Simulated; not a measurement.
Here is a calculation.

Contents of input.yaml:

```yaml
crystal:
  lattice:
    - [0.0, 2.7255, 2.7255]
    - [2.7255, 0.0, 2.7255]
    - [2.7255, 2.7255, 0.0]
  atoms:
    - { symbol: P, position: [0.75, 0.75, 0.75] }
    - { symbol: Al, position: [0.0, 0.0, 0.0] }
kpoints:
  mp_grid: { grid: [6, 6, 6] }
scf:
  occupations: { method: tetrahedron }
hamiltonian:
  xc: lda
  pseudopotentials: { kind: all_electron, lapw: { basis_error: 0.001 } }
output: {}
phonons:
  method: fd
  supercell: [1, 1, 1]
```

Potentials or basis: all-electron LAPW, scalar-relativistic.

Run with:

```console
$ dft run input.yaml --threads 1 --pin off --max-ram 3072MiB --backend cpu --events-out ev --progress --plain --runs-dir out
```

Problem. Predict the highest phonon frequency at Γ, LO-TO splitting left out.

Solution. 435 cm⁻¹.

Problem. What does it give for the band gap on the k mesh?

Solution. 1.43 eV, indirect (least direct gap 3.14 eV).

Phonon frequencies in cm⁻¹ (negative: imaginary):
```
              q point        frequencies
(0.000, 0.000, 0.000)  0 0 0 435 435 435
```

**Experimental background.**

From a printed reference work, data compilation, for a bulk crystal of AlP at 4.2 K: band gap 2.505 eV (indirect).

Against the measured gap of AlP, 2.505 eV (indirect; 4.2 K; a printed reference work, data compilation), the calculated 1.43 eV is off by -1.07 eV. The value is that of LDA on a finite k mesh, which can miss the band edges, without temperature or zero-point motion. Semilocal functionals fall short of measured gaps as a rule.

Run time: the LDA phonon run behind this took 13 s of wall time on one thread of Arm Neoverse V2, with a peak memory of 0.26 GiB. The host was shared, so the time is rough. The program was a development build.
